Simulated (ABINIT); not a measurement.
The system is Ti2O.

```
CELL_PARAMETERS angstrom
2.91940 0.00000 0.00000
-1.45970 2.52827 0.00000
0.00000 0.00000 4.71300
ATOMIC_POSITIONS crystal
Ti 0.33333 0.66667 0.72126
Ti 0.66667 0.33333 0.27874
O 0.00000 0.00000 0.00000
```

| Quantity | Value |
| --- | --- |
| Program | ABINIT 10.8.3 (patched build) |
| Task | relaxation of cell and atoms |
| Functional | r2SCAN |
| Potentials or basis | JTH PAW PBE v2.0 |
| Cutoff | 762 eV |
| k mesh | 8 × 8 × 5 |
| Occupations | fermi-dirac, width 0.05 eV |
| Spin | no spin polarisation |

At the start: pressure 11.0 GPa; volume 11.60 Å³/atom.

**Question.** How do energy, volume and symmetry change on relaxing?

**Answer.** Over 10 steps the energy falls by 34.9 meV/atom and the volume is 12.23 Å³/atom (+5.5 %); space group P-3m1 (No. 164, to 0.05 Å).

The path:
```tsv
step	energy change (eV)	largest force (eV/Å)	pressure (GPa)	volume (Å³)
1	0.0000	1.0907	10.99	34.79
2	-0.0733	0.7375	3.53	35.97
3	-0.0951	0.3918	-0.46	36.73
4	-0.0979	0.2739	-1.03	36.84
5	-0.1027	0.0146	-0.67	36.81
6	-0.1040	0.0232	-0.24	36.73
7	-0.1049	0.0336	0.23	36.64
8	-0.1050	0.0069	0.14	36.66
9	-0.1048	0.0071	0.05	36.68
10	-0.1048	0.0026	0.01	36.69
```

Final structure:
```xyz
3
Lattice="2.9637 0.0000 0.0000 -1.4819 2.5667 0.0000 0.0000 0.0000 4.8229" Properties=species:S:1:pos:R:3 pbc="T T T"
Ti    0.0000    1.7111    3.5284
Ti    1.4819    0.8556    1.2945
O     0.0000    0.0000    0.0000
```

Caveat: the PAW data sets were made with another functional, which shifts forces and pressure a little.

Run time: the r2SCAN cell relaxation behind this (3 atoms in its input) took 5.7 min (wall time) on 4 MPI ranks of Arm Neoverse V2. Launch command: `mpirun --bind-to none -np 4 abinit run.abi > log 2>&1`. The host was shared, so the time is rough.
